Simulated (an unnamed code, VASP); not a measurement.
## Two plane-wave programs on GeSe

```
Ge Se
1.0
     0.00000    2.75831    2.75831
     2.75831    0.00000    2.75831
     2.75831    2.75831    0.00000
Ge Se
1 1
Direct
  0.00000 0.00000 0.00000
  0.50000 0.50000 0.50000
```

Measurements of this composition are mostly on another form, of space group No. 62.

Alike in both runs: functional LDA; k mesh 12 × 12 × 12; occupations gaussian, width 0.01 eV; no spin polarisation.

The unnamed code relaxed the structure, and its values are those at the end. VASP's run is a single point on that final structure, the one shown.

|  | VASP | unnamed code |
| --- | --- | --- |
| version | VASP 6.6.1 | unnamed code |
| potentials or method | VASP PAW LDA potentials, release 64 (Ge_d, Se) | scalar-relativistic, plane waves, PAW |
| plane-wave cutoff (eV) | 520 | 420 |
| valence electrons in the cell | 20 | 30 |

The unnamed code gave:

| Quantity | Value |
| --- | --- |
| gap on the k mesh at the Fermi level (eV) | 0.34 |
| least direct gap on the mesh (eV) | 0.34 |
| pressure (GPa) | 0.0 |

Q: Estimate VASP's values.

A: gap on the k mesh at the Fermi level (eV): 0.35; least direct gap on the mesh (eV): 0.35; pressure (GPa): 0.2.

The two sets of potentials don't hold the same shells in valence.

A k mesh can miss the band edges.

Cost of the runs:

- unnamed code: 17 s of wall time on 1 thread of an Arm Neoverse V1, started by `dft run input.yaml --threads 1 --pin off --max-ram 3072MiB --backend cpu --events-out ev --progress --plain --runs-dir out`.

Each time is that of a single run on a shared host, so it is rough. The unnamed code's time covers its whole relaxation, of 5 steps. The unnamed code was a development build. These times show the scale of the cost.
